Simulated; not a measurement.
# GaAs (P6_3mc): settings compared, part 2 of 2

The steps go on from the part before.

## (3) Band structure, PBE+D3(BJ), collinear spin, antiferromagnetic start

input.yaml

```yaml
crystal:
  lattice:
    - [3.9935904432, 0.0, 0.0]
    - [-1.9967952216, 3.4585507761, 0.0]
    - [0.0, 0.0, 6.58610919]
  atoms:
    - { symbol: As, position: [0.6666666667, 0.3333333333, 0.8740159], spin: 0.5 }
    - { symbol: As, position: [0.3333333333, 0.6666666667, 0.3740159], spin: -0.5 }
    - { symbol: Ga, position: [0.6666666667, 0.3333333333, 0.4999841] }
    - { symbol: Ga, position: [0.3333333333, 0.6666666667, 0.9999841] }
kpoints:
  mp_grid: { grid: [8, 8, 4] }
  band_path:
    path:
      - [0.0, 0.0, 0.0]
      - [0.5, 0.0, 0.0]
      - [0.3333333333, 0.3333333333, 0.0]
      - [0.0, 0.0, 0.0]
      - [0.0, 0.0, 0.5]
      - [0.5, 0.0, 0.5]
      - [0.3333333333, 0.3333333333, 0.5]
      - [0.0, 0.0, 0.5]
    npoints: 8
scf:
  occupations: { method: gaussian, width: 0.1 }
  lower_state_search: "off"
hamiltonian:
  xc: pbe
  dispersion: d3bj
  pseudopotentials: { kind: all_electron, lapw: { basis_error: 0.001 } }
magnetization:
  spin_polarized: true
output:
  forces: true
  stress: true
  eigenvalues: true
```

Potentials or basis: all-electron LAPW, scalar-relativistic.

Command:

```
$ dft run input.yaml --threads 2 --pin off --max-ram 6144MiB --backend cpu --events-out ev --progress --plain --runs-dir out
```

Run time: 2.5 min. Hardware: 2 threads of Arm Neoverse V2, shared host; peak memory 0.78 GiB.

The run converged. Its results:

```
Free energy             : -228850.1586 eV
Pressure                : 0.3 GPa
Largest force           : 0.018 eV/Å
Band gap on the k mesh  : 0.47 eV, direct
Band gap along the path : 0.47 eV, direct
Net moment              : 0.00 μB per cell
Absolute moment         : 0.00 μB per cell
```

Forces in eV/Å, atoms in the order of the input:
```
As   0.000  0.000 -0.018
As   0.000  0.000 -0.018
Ga   0.000  0.000  0.018
Ga   0.000  0.000  0.018
```

Levels at the corners of the path, in eV from the valence-band top:
Spin up:
```tsv
point	band 41	band 42	band 43	band 44	band 45	band 46	band 47	band 48
Γ	-1.24	-0.18	0.00	0.00	0.47	0.71	3.49	3.49
M	-4.11	-2.71	-2.41	-1.22	1.33	2.30	3.79	4.56
K	-4.53	-3.06	-3.06	-2.82	2.23	4.71	4.71	6.30
Γ	-1.24	-0.18	0.00	0.00	0.47	0.71	3.49	3.49
A	-0.71	-0.71	-0.71	-0.71	1.44	1.44	4.31	4.31
L	-2.21	-2.21	-2.09	-2.09	1.29	1.29	2.93	2.93
H	-3.84	-3.84	-1.75	-1.75	2.05	2.05	4.74	4.74
A	-0.71	-0.71	-0.71	-0.71	1.44	1.44	4.31	4.31
```
Spin down:
| point | band 41 | band 42 | band 43 | band 44 | band 45 | band 46 | band 47 | band 48 |
| --- | --- | --- | --- | --- | --- | --- | --- | --- |
| Γ | -1.24 | -0.18 | 0.00 | 0.00 | 0.47 | 0.71 | 3.49 | 3.49 |
| M | -4.11 | -2.71 | -2.41 | -1.22 | 1.33 | 2.30 | 3.79 | 4.56 |
| K | -4.53 | -3.06 | -3.06 | -2.82 | 2.23 | 4.71 | 4.71 | 6.30 |
| Γ | -1.24 | -0.18 | 0.00 | 0.00 | 0.47 | 0.71 | 3.49 | 3.49 |
| A | -0.71 | -0.71 | -0.71 | -0.71 | 1.44 | 1.44 | 4.31 | 4.31 |
| L | -2.21 | -2.21 | -2.09 | -2.09 | 1.29 | 1.29 | 2.93 | 2.93 |
| H | -3.84 | -3.84 | -1.75 | -1.75 | 2.05 | 2.05 | 4.74 | 4.74 |
| A | -0.71 | -0.71 | -0.71 | -0.71 | 1.44 | 1.44 | 4.31 | 4.31 |

Caveat: the starting moments weren't kept. Expect the measured gap to be larger: semilocal functionals such as PBE lack the derivative discontinuity.

## (4) Density of states, RPBE+D4, collinear spin, ferromagnetic start, moments held on the sites

input.yaml

```yaml
crystal:
  lattice:
    - [3.9935904432, 0.0, 0.0]
    - [-1.9967952216, 3.4585507761, 0.0]
    - [0.0, 0.0, 6.58610919]
  atoms:
    - { symbol: As, position: [0.6666666667, 0.3333333333, 0.8740159], spin: 0.5 }
    - { symbol: As, position: [0.3333333333, 0.6666666667, 0.3740159], spin: 0.5 }
    - { symbol: Ga, position: [0.6666666667, 0.3333333333, 0.4999841] }
    - { symbol: Ga, position: [0.3333333333, 0.6666666667, 0.9999841] }
kpoints:
  mp_grid: { grid: [8, 8, 4] }
scf:
  occupations: { method: fermi_dirac, width: 0.025 }
  convergence: { dr2_threshold: 1.0e-08 }
hamiltonian:
  xc: rpbe
  dispersion: d4
  pseudopotentials:
    kind: all_electron
    lapw: { basis_error: 0.001, small_component_spin: dirac_moment }
magnetization:
  spin_polarized: true
  spin_locking: { lock_spins: true }
output:
  forces: true
  stress: true
  eigenvalues: true
  dos: { projected: false, de: 0.1, e_range: [-10, 8] }
```

Potentials or basis: all-electron LAPW, Dirac moment of small components.

Command:

```
$ dft run input.yaml --threads 2 --pin off --max-ram 6144MiB --backend cpu --events-out ev --progress --plain --runs-dir out
```

Output:

```text
Warning: output.stress: the lock of the moments that magnetization.spin_locking holds to the close lets an SCF meet its threshold on dr2 anywhere within the lock's freeze window, and the stress can move with the moments there: no threshold on dr2 bounds that. The window is the square root of the freeze energy over magnetization.spin_locking.lambda. Set magnetization.spin_locking.freeze_energy_tol to 1e-7 of magnetization.spin_locking.lambda or tighter (1e-7 eV at magnetization.spin_locking.lambda's default), and hold the SCF's own gates tight with it: the threshold on dr2 and, on a non-collinear run, whose gate on the magnetisation can be let go, scf.convergence.magnetization_residual_energy_tol, under 2e-7 eV over the cell's volume in cubic angstroms (a run under these bars is not thereby shown to hold its stress)
Warning: RAYON_NUM_THREADS=2 ignored (pool sized by the plan → 2); use --threads N
[... 104 lines left out ...]
  k-point 1 ↑: bands = ["-178.2188", "-178.2188", "-134.3789", "-134.3789", "-121.5042", "-121.5042", "-121.5031", "-121.5031", "-121.5031", "-121.5031", "-85.0232", "-85.0232", "-85.0232", "-85.0232", "-85.0226", "-85.0226", "-28.4965", "-28.4964", "-28.4963", "-28.4963", "-28.4961", "-28.4961", "-28.4878", "-28.4878", "-28.4874", "-28.4874", "-5.5467", "-5.4177", "-5.3678", "-5.3678", "-5.3573", "-5.3573", "-5.2836", "-5.2836", "-5.2751", "-5.2751", "-4.4772", "-3.4622", "2.9287", "6.2973", "7.1019", "7.1019", "7.7508", "7.7508", "10.0144", "10.3356", "13.1703", "13.1703", "13.2103", "14.2595", "14.2595", "16.5819", "17.5317", "17.8894"]
  k-point 2 ↑: bands = ["-178.2188", "-178.2188", "-134.3789", "-134.3789", "-121.5042", "-121.5042", "-121.5031", "-121.5031", "-121.5031", "-121.5031", "-85.0232", "-85.0232", "-85.0232", "-85.0232", "-85.0226", "-85.0226", "-28.4965", "-28.4965", "-28.4962", "-28.4962", "-28.4962", "-28.4962", "-28.4876", "-28.4876", "-28.4876", "-28.4876", "-5.4936", "-5.4936", "-5.3629", "-5.3629", "-5.3629", "-5.3629", "-5.2791", "-5.2791", "-5.2791", "-5.2791", "-4.0117", "-4.0117", "4.4055", "4.4055", "7.4064", "7.4064", "7.4064", "7.4064", "10.4442", "10.4442", "13.6445", "13.6445", "13.6445", "13.6445", "14.5141", "14.5141", "18.3073", "18.3073"]
  k-point 29 ↓: bands = ["-172.6532", "-172.6532", "-134.3872", "-134.3872", "-115.9273", "-115.9273", "-115.9260", "-115.9260", "-115.9260", "-115.9260", "-85.0373", "-85.0373", "-85.0373", "-85.0373", "-85.0368", "-85.0368", "-22.8870", "-22.8870", "-22.8859", "-22.8859", "-22.8855", "-22.8855", "-22.8767", "-22.8767", "-22.8763", "-22.8763", "-5.4578", "-5.4578", "-5.3844", "-5.3844", "-5.3822", "-5.3822", "-5.3514", "-5.3514", "-5.3460", "-5.3460", "0.6222", "0.6222", "3.1194", "3.1194", "6.3871", "6.3871", "8.5949", "8.5949", "11.9479", "11.9479", "14.6878", "14.6878", "15.4080", "15.4080", "17.8848", "17.8848", "18.6971", "18.6971"]
```

dos.tsv:

```text
# E-E_F[eV]	g_bin_mean(E)[states/eV]	N(E)	g_bin_mean_up(E)	g_bin_mean_dn(E)	N_up(E)	N_dn(E)
# format = dft-dos/2
# fermi_ev = 10.375707
# fermi_mp_grid = 8 8 4
# fermi_mp_shift = 0 0 0
# tetrahedron_fermi_ev = 10.349932
# g_bin_mean(E): the states in a bin one row spacing wide, centred on E, divided by that spacing. States that the method places at a single energy (under output.dos.method: tetrahedron, those of a tetrahedron whose four corners have one energy) are counted whole in the row whose bin holds that energy (on the edge of two bins, in the lower row). The sum of g_bin_mean over a run of rows, times the row spacing, is the number of states from half a spacing under the first of them to half a spacing over the last (a plain sum, not the trapezoid rule).
-10.000000	9.038149e-1	7.543020e1	0.000000e0	9.038149e-1	3.800000e1	3.743020e1
-9.900000	8.584471e-1	7.551743e1	0.000000e0	8.584471e-1	3.800000e1	3.751743e1
-9.800000	8.355635e-1	7.560199e1	0.000000e0	8.355635e-1	3.800000e1	3.760199e1
-9.700000	8.665839e-1	7.568619e1	0.000000e0	8.665839e-1	3.800000e1	3.768619e1
-9.600000	1.244261e0	7.577681e1	0.000000e0	1.244261e0	3.800000e1	3.777681e1
-9.500000	1.062092e0	7.591242e1	0.000000e0	1.062092e0	3.800000e1	3.791242e1
[... 173 lines left out ...]
7.900000	2.685418e0	1.052764e2	1.165319e0	1.520099e0	5.309469e1	5.218174e1
8.000000	2.489800e0	1.055395e2	1.022815e0	1.466985e0	5.320616e1	5.233329e1
```

Run time: 3.2 min. Hardware: 2 threads of Arm Neoverse V2, shared host; peak memory 0.71 GiB.

Results:

```yaml
Free_energy: -228873.4584 eV
Largest_force: 0.046 eV/Å
Band_gap_on_the_k_mesh: none (metal or under the smearing width)
Net_moment: 0.10 μB per cell
Absolute_moment: 2.27 μB per cell
Site_moments: As +0.50; Ga -0.19 μB
```

Forces on the atoms (eV/Å):
```
As   0.000  0.000 -0.046
As   0.000  0.000 -0.046
Ga   0.000  0.000  0.046
Ga   0.000  0.000  0.046
```

States per cell in windows of 1 eV (zero at the Fermi level; states under -8 eV left out):
```csv
from (eV),up,down
-8.0,1.20,0.58
-7.0,0.33,0.71
-6.0,0.90,0.35
-5.0,1.67,0.58
-4.0,1.51,0.95
-3.0,0.13,1.40
-2.0,0.00,1.10
-1.0,0.03,0.31
0.0,1.33,0.10
1.0,0.62,1.15
2.0,1.32,0.90
3.0,1.34,1.56
4.0,1.19,1.18
5.0,1.19,1.06
6.0,1.16,1.10
```

Caveat: the SCF stop doesn't bound the stress; each atom's moment is held at its typed value, so this isn't a free magnetic state; pairwise dispersion overbinds metals, which lowers pressure and volume.

## (5) For comparison

An earlier run on the cell as given: functional PBE; potentials or basis all-electron LAPW, scalar-relativistic; cutoff 315 eV (chosen from the basis error); basis error allowed 0.001 eV/atom; k mesh 8 × 8 × 4; occupations fermi-dirac, width 0.05 eV; no spin polarisation.

* Pressure: 2.7 GPa
* Largest force: 0.014 eV/Å
* Band gap on the k mesh: 0.47 eV, direct

## (6) The runs side by side

| task | level | potentials or basis | spin | fixed moment (μB) | cell | cutoff (eV) | smearing | search for lower states | scf convergence dr2 threshold | moments locked | basis error allowed | other keys | gap on the mesh (eV) | pressure (GPa) | moment (μB) | largest force (eV/Å) |
| --- | --- | --- | --- | --- | --- | --- | --- | --- | --- | --- | --- | --- | --- | --- | --- | --- |
| band structure | BLYP | all-electron PAW datasets made for the crystal | collinear, ferromagnetic start | 1.0 | atoms moved at random, drawn with an rms of 0.15 Å | 360 | fermi-dirac 0.15 eV | off | - | - | - | - | - | 10.1 | - | 2.28 |
| band structure | PBE+D3(BJ) | all-electron LAPW, scalar-relativistic | collinear, antiferromagnetic start | - | as given | 315 | gaussian 0.1 eV | off | - | - | 0.001 eV/atom | - | 0.47 | 0.3 | 0.00 | 0.02 |
| density of states | RPBE+D4 | all-electron LAPW, Dirac moment of small components | collinear, ferromagnetic start, moments held on the sites | - | as given | 315 | fermi-dirac 0.025 eV | - | 1e-08 | each atom's moment, at its start value | 0.001 eV/atom | scf.convergence.dr2_threshold = 1e-08 | none | - | 0.10 | 0.05 |
| single point | PBE | all-electron LAPW, scalar-relativistic | off | - | as given | 315 | fermi-dirac 0.05 eV | - | - | - | 0.001 eV/atom | - | 0.47 | 2.7 | - | 0.01 |

Alike in all rows: k mesh 8 × 8 × 4.

Caveats: the total moment is fixed, so each spin has its own Fermi level (some runs); the starting moments weren't kept (some runs); the SCF stop doesn't bound the stress (some runs); each atom's moment is held at its typed value, so this isn't a free magnetic state (some runs); pairwise dispersion overbinds metals, which lowers pressure and volume (some runs).

Compare energies only between runs with the same functional and basis.
